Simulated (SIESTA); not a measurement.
ThP:

```
CELL_PARAMETERS angstrom
0.00000 2.91200 2.91200
2.91200 0.00000 2.91200
2.91200 2.91200 0.00000
ATOMIC_POSITIONS crystal
Th 0.50000 0.50000 0.50000
P 0.00000 0.00000 0.00000
```

Base run:

* Program: SIESTA 5.4.2
* Functional: PBEsol
* Potentials or basis: PseudoDojo 0.4 standard with unnamed-code NC actinides (PBE and PBEsol files)
* Basis: DZP (energy shift 0.003 Ry; two zetas on semicore shells)
* Grid cutoff: 800 Ry
* Energy shift: 0.003 Ry
* k mesh: 8 × 8 × 8
* Occupations: fermi-dirac, width 0.05 eV
* Spin: no spin polarisation

Its results: band gap on the k mesh none (metal or under the smearing width); pressure 4.6 GPa.

The run is repeated on the same cell with these changes: functional from PBEsol to LDA; potentials or basis from PseudoDojo 0.4 standard with unnamed-code NC actinides (PBE and PBEsol files) to PseudoDojo 0.4 standard with unnamed-code NC actinides (PBE and LDA files). What comes out?

Band gap on the k mesh none (metal or under the smearing width); pressure 2.7 GPa.

Caveats: the potentials were made for another functional, which shifts forces and pressure; short orbitals over semicore shells can move pressures by several GPa; the valence orbitals were made in a potential fitted to the semicore shell under them, which widens gaps by tenths of an eV or more; spin-orbit coupling is left out, which moves the levels of the heavy elements; the basis of atomic orbitals isn't converged, which shifts pressures, moduli and gaps.

Wall-clock times with 2 atoms in the input: LDA single point, 91 s; PBEsol single point, 93 s. They ran on one thread of Arm Neoverse V1. Launch command of the longer: `siesta < ThP.fdf > ThP.out 2>&1`. The times give a sense of scale, and aren't a controlled comparison. The hosts were shared with other jobs.
